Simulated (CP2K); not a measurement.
TiRh:

```
Rh Ti
1.0
     2.98800    0.00000    0.00000
     0.00000    2.98800    0.00000
     0.00000    0.00000    3.35000
Rh Ti
1 1
Direct
  0.00000 0.00000 0.00000
  0.50000 0.50000 0.50000
```

Base run:

```yaml
Program: CP2K 2026.2
Functional: r2SCAN
Potentials_or_basis: POTENTIAL_UZH Rh GTH-PBE-q17, Ti GTH-PBE-q12; TZVP-MOLOPT-PBE-GTH basis
Density_cutoff: 9184 eV
k_mesh: 9 × 9 × 8
Occupations: fermi-dirac, width 0.05 eV
Spin: no spin polarisation
```

Its results: band gap on the k mesh none (metal or under the smearing width); pressure -2.6 GPa.

Task: After a change of settings the same cell gave: band gap on the k mesh none (metal or under the smearing width); pressure -5.8 GPa. Which change was it?
A. functional from r2SCAN to vdW-DF2
B. functional from r2SCAN to PBEsol
C. functional from r2SCAN to OLYP
D. functional from r2SCAN to PBE

Result: B.

Caveats: the potentials were made for another functional, which shifts forces and pressure; the basis of atomic orbitals isn't converged, which shifts pressures, moduli and gaps.

Time and hardware: 7 timed runs behind this (inputs of 2 atoms) took 1.7 to 3.7 min of wall time each (median 1.7 min), on one thread of Arm Neoverse V2. The hosts were shared, so the times are rough.
